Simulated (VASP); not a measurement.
Input of a VASP 6.6.1 run:

The input INCAR:

```
PREC = Accurate
ENCUT = 520
EDIFF = 1E-7
ISMEAR = -1
SIGMA = 0.05
LREAL = F
LASPH = T
NELM = 100
ALGO = Normal
ISIF = 2
LWAVE = F
LCHARG = F
ISPIN = 2
MAGMOM = 2 2 0 0 0 0 0
LORBIT = 11
LMAXMIX = 4
GGA = PE
NBANDS = 39
```

The input KPOINTS:

```
regular mesh
0
Gamma
  10 10 3
```

POSCAR

```
MgV2O4
1.0
    1.5313977238     -2.6471906090      0.0000000000
    1.5313977238      2.6471906090      0.0000000000
   -0.0940729734      0.0000000000     10.5495903209
V Mg O
2 1 4
Direct
    0.9944950000      0.9992780000      0.2448590000
    0.0007220000      0.0055050000      0.7551410000
    0.3339070000      0.6660930000      0.5000000000
    0.6671520000      0.3344430000      0.3782470000
    0.6655570000      0.3328480000      0.6217530000
    0.3258600000      0.6641150000      0.1690040000
    0.3358850000      0.6741400000      0.8309960000
```

Potentials or basis: VASP PAW PBE potentials, release 64 (V_sv, Mg, O).

The run is started by

```bash
$ cat potpaw_PBE.64/V_sv/POTCAR potpaw_PBE.64/Mg/POTCAR potpaw_PBE.64/O/POTCAR > POTCAR
$ mpirun -np 1 vasp_std > vasp.out
```

Question: Predict the pressure.

Answer: -6.3 GPa.

Question: Predict the band gap on the k mesh.

Answer: None (metal or under the smearing width).

Question: What does it give for the net moment?

Answer: 4.00 μB per cell.

Forces on the atoms (eV/Å):
```
V    0.006  0.005 -0.533
V   -0.006  0.005  0.533
Mg   0.000  0.018  0.000
O    0.002  0.002 -0.289
O   -0.002  0.002  0.289
O   -0.010 -0.016  0.927
O    0.010 -0.016 -0.927
```

Caveat: semilocal functionals often make such compounds metallic where correlation or magnetic order opens a gap, which also shifts bond lengths. With open d or f shells a metallic result of PBE can be an artefact of self-interaction; +U or a hybrid may open a gap.

Timing: the PBE single point behind this (7 atoms in its input) needed 8.3 min on one MPI rank of Intel Xeon 6975P-C (Granite Rapids). The host was shared with other jobs.
